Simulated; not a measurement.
TaP:

```
CELL_PARAMETERS angstrom
-1.66250 1.66250 5.70070
1.66250 -1.66250 5.70070
1.66250 1.66250 -5.70070
ATOMIC_POSITIONS crystal
Ta 0.74958 0.74958 0.00000
Ta 0.49958 0.99958 0.50000
P 0.16642 0.16642 0.00000
P 0.91642 0.41642 0.50000
```

The cell is a database's computed one.

| Property | Result |
| --- | --- |
| Program | unnamed code |
| Task | relaxation of cell and atoms |
| Functional | LDA |
| Potentials or basis | built-in PAW |
| Cutoff | 420 eV (not typed: the program's choice for these potentials) |
| k mesh | 11 × 11 × 11 |
| Occupations | fermi-dirac, width 0.05 eV |
| Spin | no spin polarisation |

At the start: volume 15.76 Å³/atom.

**Question.** How do energy, volume and symmetry change on relaxing?

**Answer.** It ends after 7 steps and the volume is 15.17 Å³/atom (-3.7 %); space group I4_1md (No. 109, to 0.05 Å).

Step by step:
| step | energy change (eV) | largest force (eV/Å) | volume (Å³) |
| --- | --- | --- | --- |
| 1 | 0.0000 | 0.0115 | 63.02 |
| 2 | -0.0245 | 0.0219 | 58.99 |
| 3 | -0.0602 | 0.0033 | 60.78 |
| 4 | -0.0604 | 0.0068 | 60.69 |
| 5 | -0.0598 | 0.0067 | 60.69 |
| 6 | -0.0598 | 0.0032 | 60.68 |
| 7 | -0.0598 | 0.0032 | 60.68 |

Final structure:
```
Ta P
1.0
    -1.64553    1.64553    5.60238
     1.64553   -1.64553    5.60238
     1.64553    1.64553   -5.60238
Ta P
2 2
Direct
  0.74931 0.74931 0.00000
  0.49931 0.99931 0.50000
  0.16669 0.16669 0.00000
  0.91669 0.41669 0.50000
```

Caveat: the plane-wave basis is chosen anew once the cell has moved, so the energies of steps on either side of that aren't comparable; the PAW data sets come from PBE, with cores solved anew for the run's functional, which leaves a small shift of forces and pressure.

Run time: the LDA cell relaxation behind this (4 atoms in its input) took 46 s of wall time on 2 threads of Arm Neoverse V1, with a peak memory of 0.47 GiB. Command: `dft run input.yaml --threads 2 --pin off --max-ram 5632MiB --backend cpu --events-out ev --progress --plain --runs-dir out`. The host was shared with other jobs. The program was a development build.
